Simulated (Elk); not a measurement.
Band structure of CeO

```
Ce O
1.0
     0.00000    2.48314    2.48314
     2.48314    0.00000    2.48314
     2.48314    2.48314    0.00000
Ce O
1 1
Direct
  0.00000 0.00000 0.00000
  0.50000 0.50000 0.50000
```

Atom numbers follow the list: Ce1, O2.

Structure from Materials Project entry mp-10688 (possibly hypothetical), not relaxed further.

Where the f shell is localised, expect the real compound to differ from this run without U.

No spin–orbit coupling, which matters for the heavy atoms here.

These are results of Elk 11.2.3 with local patches, DFT, PBE, all-electron APW+lo, Dirac cores, scalar-relativistic bands, not measurements.

The runs use a Γ-centred 10×10×10 k mesh, Fermi–Dirac smearing of 0.0272 eV, R·Kmax = 8 on the mean sphere radius, lmax = 10, no spin polarisation; no run of a second program bears this one out, and levels, gaps and moments can depend on Elk's basis and start.

Points in fractions of the reciprocal vectors of this cell: Γ (0, 0, 0), X (0.5, 0, 0.5), U (0.625, 0.25, 0.625), K (0.375, 0.375, 0.75), L (0.5, 0.5, 0.5), W (0.5, 0.25, 0.75). The path joins them by straight lines in the order Γ–X–U–K–Γ–L–W–X; legs that retrace an earlier one aren't tabulated. Energies are in eV from the Fermi level.

Problem. Is there a gap?

Solution. None at this level of theory (metallic, semimetallic, or a small gap that the functional closes).

Problem. List the levels between -20 and 10 eV at the symmetry points.

Solution. 
Γ: -19.48, -16.80 (×3), -4.83 (×3), -0.26, 0.82 (×3), 0.96 (×3), 1.13 (×3), 1.24, 3.62 (×2), 9.68
X: -19.85, -18.89, -17.64 (×2), -4.36 (×2), -3.83, -2.41, 0.31, 0.38, 0.49 (×2), 0.63, 1.04 (×2), 3.75, 6.02, 7.29 (×2), 8.29
U: -18.57, -17.41, -16.88, -5.32, -5.15, -4.09, -0.96, 0.26, 0.28, 0.45, 0.52, 0.64, 0.82, 1.27, 4.12, 4.83, 6.14, 7.29
K: -18.57, -17.41, -16.88, -5.32, -5.15, -4.09, -0.96, 0.26, 0.28, 0.45, 0.52, 0.64, 0.82, 1.27, 4.12, 4.83, 6.14, 7.29
L: -16.96 (×2), -15.85, -6.73, -6.20 (×2), 0.05, 0.23 (×2), 0.62 (×2), 0.66, 0.84, 1.88, 4.33 (×2), 6.87, 8.55 (×2)
W: -18.31 (×2), -16.37, -5.99, -4.22 (×2), -0.25 (×2), 0.42 (×2), 0.61, 0.63, 0.66, 2.12 (×2), 4.52, 7.32, 7.74

Run time: the Elk run behind this (2 atoms in its input) took 66 s of wall time on one thread (processor not recorded).
